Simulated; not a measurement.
## How much do the gradients of CO2 with Se replacing O depend on the method?

Cell: a supercell of CO2 (space group Pa-3) built from a Materials Project structure (computed, not necessarily an observed phase), with the ions relaxed around the defect (PBE).

Space group R3:H (No. 146); a = 15.5481, c = 9.5212 Å, γ = 120.00°.

| site | Wyckoff | site symmetry | x | y | z |
| --- | --- | --- | --- | --- | --- |
| C1 | 3a | 3. | 0.0000 | 0.0000 | 0.9607 |
| C2 | 9b | 1 | 0.6711 | 0.8342 | 0.3334 |
| C5 | 9b | 1 | 0.9115 | 0.8218 | 0.3494 |
| C6 | 9b | 1 | 0.9142 | 0.3313 | 0.3284 |
| C7 | 9b | 1 | 0.0851 | 0.1710 | 0.6632 |
| C8 | 9b | 1 | 0.4149 | 0.3392 | 0.3326 |
| Se | 3a | 3. | 0.0000 | 0.0000 | 0.1388 |
| O18 | 9b | 1 | 0.6659 | 0.8306 | 0.4558 |
| O21 | 9b | 1 | 0.0042 | 0.1363 | 0.6202 |
| O22 | 9b | 1 | 0.3335 | 0.2933 | 0.2910 |
| O23 | 9b | 1 | 0.8304 | 0.7822 | 0.3062 |
| O24 | 9b | 1 | 0.8339 | 0.2889 | 0.2822 |
| O33 | 3a | 3. | 0.0000 | 0.0000 | 0.8382 |
| O34 | 9b | 1 | 0.3431 | 0.1713 | 0.5444 |
| O37 | 9b | 1 | 0.9929 | 0.8627 | 0.3921 |
| O38 | 9b | 1 | 0.9944 | 0.3735 | 0.3750 |
| O39 | 9b | 1 | 0.1660 | 0.2054 | 0.7061 |
| O40 | 9b | 1 | 0.4962 | 0.3849 | 0.3742 |

One atom of each set is listed; the run and its k-mesh use a cell of 48 atoms with edges of 9.52, 9.52, 9.52 Å.

First run. All values are calculated (DFT, PBE, plane waves and PAW, scalar-relativistic, 420 eV cutoff, Γ-centred 3×3×3 k-points, Fermi–Dirac smearing 0.01 eV), not measured.

| site | V_zz (10²¹ V/m²) | η |
| --- | --- | --- |
| C1 | -3.38 | 0.00 |
| C2 | -2.94 | 0.00 |
| C5 | -2.94 | 0.02 |
| C6 | -2.93 | 0.02 |
| C7 | -2.93 | 0.01 |
| C8 | -2.93 | 0.02 |
| Se | 47.0 | 0.00 |
| O21 | 7.24 | 0.02 |
| O22 | 7.28 | 0.03 |
| O23 | 6.98 | 0.03 |
| O24 | 7.17 | 0.02 |
| O33 | 2.77 | 0.00 |
| O37 | 7.30 | 0.05 |
| O38 | 7.20 | 0.03 |

Second run. The same atoms and settings, except that the functional is r2SCAN and the cutoff is 500 eV.

**Question.** What does the second run give?

**Answer.** 

```csv
site,V_zz,η,change of V_zz
C1,-3.91,0.00,-0.53
C2,-3.56,0.00,-0.62
C5,-3.57,0.01,-0.63
C6,-3.55,0.02,-0.62
C7,-3.56,0.00,-0.63
C8,-3.56,0.02,-0.63
Se,49.0,0.00,+2.02
O21,7.80,0.02,+0.56
O22,7.82,0.03,+0.54
O23,7.53,0.04,+0.55
O24,7.73,0.02,+0.56
O33,3.07,0.00,+0.30
O37,7.89,0.05,+0.59
O38,7.76,0.03,+0.56
```

The largest change of V_zz is on Se, from 47.0 to 49.0. In per cent, |V_zz| changes by +16 to +21 on C, +4 on Se, +8 to +11 on O (all sites that start above 0.5). The table leaves out 4 of the 18 sites, with |V_zz| up to 7.75; their tensors move by 0.56 at most along any direction. The statements above cover all sites.

The defect repeats with the cell of 48 atoms, so it feels its images: sites between two images don't show the values beside a lone defect, and zeros or small values of η there can come from the images' arrangement. C and O carry a gradient in the pure host already, so the values there aren't the defect's effect alone. The relaxation keeps the site symmetry 3 of the start, so the impurity can move only along its axis; a start off the site could end lower.

Timing: of two timed runs behind this (inputs of 48 atoms), the shorter needed 3.9 min of wall time and the longer 7.9 min, on one thread of Arm Neoverse V2. Launch command: `dft run input.yaml --threads 1 --pin off --max-ram 3072MiB --backend cpu --events-out ev --progress --plain --runs-dir out`. The machines were shared with other jobs. The program was a development build.
